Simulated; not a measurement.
## Point defect: Se on an As site in Ga₂AsP

Method: DFT PBE, scalar-relativistic, plane waves, PAW. Run with 420 eV cutoff, 2×2×2 k-mesh, shifted by half a step, Gaussian smearing of 0.01 eV, collinear spin in charge 0 alone.

Host crystal, relaxed:

```xyz
4
Lattice="1.9882 1.1479 6.4981 -1.9882 1.1479 6.4981 0.0000 -2.2957 6.4981" Properties=species:S:1:pos:R:3 pbc="T T T"
Ga    0.0000    0.0000   19.4448
Ga    0.0000    0.0000    9.7985
P     0.0000    0.0000   12.1848
As    0.0000    0.0000    2.4339
```

Supercell of 48 atoms, rows in host cell vectors: 1 -2 2; 2 -1 -2; 0 3 -2. Atoms relax at the host's cell, keeping the symmetry that the supercell leaves at the site. The cell is small, so energies carry finite-size errors of tenths of an eV. The host's Kohn–Sham gap is 0.73 eV. Atoms are taken from and returned to the elements' standard states. Charged cells are corrected for image charges with the computed static dielectric tensor (mean 14.6) and aligned with the host's potential at far atoms (alignment terms reach 0.08 eV). No band-filling term is added, and the Fermi level counts from the host's valence band top.

Starting moments were lost in some runs.

Defect: Se on an As site at (0.125, 0.125, 0.125) of the host cell.

Problem. What is the formation energy of the neutral defect?

Solution. 0.51 eV.

Problem. Does the neutral defect carry a moment, and how do its surroundings relax?

Solution. It adds no moment. The nearest neighbours before are 3 Ga at 2.45 Å, 1 Ga at 2.48 Å; after relaxation the atoms near the site are 3 Ga at 2.55 Å, 1 Ga at 2.61 Å; the largest move is 0.13 Å.

Problem. Charges +1, 0, -1 were computed. Which is stable where in the gap?

Solution. Among the charges computed the stable one is +1 at the valence band top and stays so across the gap. In charge 0, -1 the extra carrier would gain by moving to a band edge of the host, so it isn't bound in the gap. In charge 0, -1 the cell has partly filled bands: a level of the defect may be part filled, the carrier may sit in the host's bands, or levels may cross between the k points, so transitions that involve it are doubtful. Levels between neighbouring charges: (+1/0) 1.14 eV, (0/-1) 1.56 eV.

Cost: 4 runs of about 71 core-minutes in all, on Intel Xeon Platinum 8375C (Ice Lake) (shared hosts).